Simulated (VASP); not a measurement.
InAs, 4 atoms in the cell. Symmetry: P6_3mc, No. 186, hexagonal system. Conventional cell: a = 4.311 Å, b = 4.311 Å, c = 7.089 Å, α = 90.00°, β = 90.00°, γ = 120.00°. In (site symmetry 3m) has 4 As at 2.64 to 2.65 Å as nearest neighbours. Around As (site symmetry 3m) lie 4 In at 2.64 to 2.65 Å. Measurements of this composition are mostly on another form, of space group No. 216.

- Program: VASP 6.6.1
- Task: relaxation of cell and atoms
- Functional: BLYP
- Potentials or basis: VASP PAW PBE potentials, release 64 (In_d, As)
- Cutoff: 600 eV
- k mesh: 7 × 7 × 4
- Occupations: fermi-dirac, width 0.05 eV
- Spin: no spin polarisation
- Further INCAR settings: ALGO = Fast; EDIFF = 1e-06; IBRION = 2; EDIFFG = -0.02; NSW = 60; ISIF = 3

Potentials or basis: VASP PAW PBE potentials, release 64 (In_d, As).

Command:

```sh
$ cat potpaw_PBE.64/In_d/POTCAR potpaw_PBE.64/As/POTCAR > POTCAR
$ mpirun -np 1 vasp_std > vasp.out
```

Hardware: 1 thread of Intel(R) Xeon(R) Platinum 8175M CPU @ 2.50GHz (Skylake/Cascade Lake), on a shared host.

Question: Estimate the wall time of this run.

Answer: Run time: 11 min on 1 thread of Intel(R) Xeon(R) Platinum 8175M CPU @ 2.50GHz (Skylake/Cascade Lake) (shared host), peak memory 0.31 GiB. Counts: scf iterations 54, k points 24, ion steps 3.
